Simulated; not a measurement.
## InHg across functionals

```
CELL_PARAMETERS angstrom
1.82579 1.05412 4.44260
-1.82579 1.05412 4.44260
0.00000 -2.10824 4.44260
ATOMIC_POSITIONS crystal
In 0.50000 0.50000 0.50000
Hg 0.00000 0.00000 0.00000
```

Atom numbers follow the list: In1, Hg2.

The cell is the one relaxed in the Materials Project (mp-20132), not relaxed further here; entries there can be hypothetical.

No spin–orbit coupling, which matters for the heavy atoms here.

One fixed cell is solved with several functionals by all-electron LAPW, scalar-relativistically. A positive pressure means that the functional wants a larger cell.

The runs use a Γ-centred 12×12×12 k mesh, Fermi–Dirac smearing of 0.05 eV, basis error target 1 meV/atom, no spin polarisation.

| setting | P (GPa) | lowest level at Γ above −25 eV, from the valence-band top or, without a gap, the Fermi level (eV) |
| --- | --- | --- |
| r²SCAN | -0.03 | -15.34 |
| LDA | -3.44 | -14.51 |
| PBEsol | -1.59 | -14.55 |
| PBE | 2.06 | -14.66 |

Cost: 4 timed runs behind this (inputs of 2 atoms) needed 61 to 93 s of wall time each, on one thread (processor not recorded). The program was a development build.
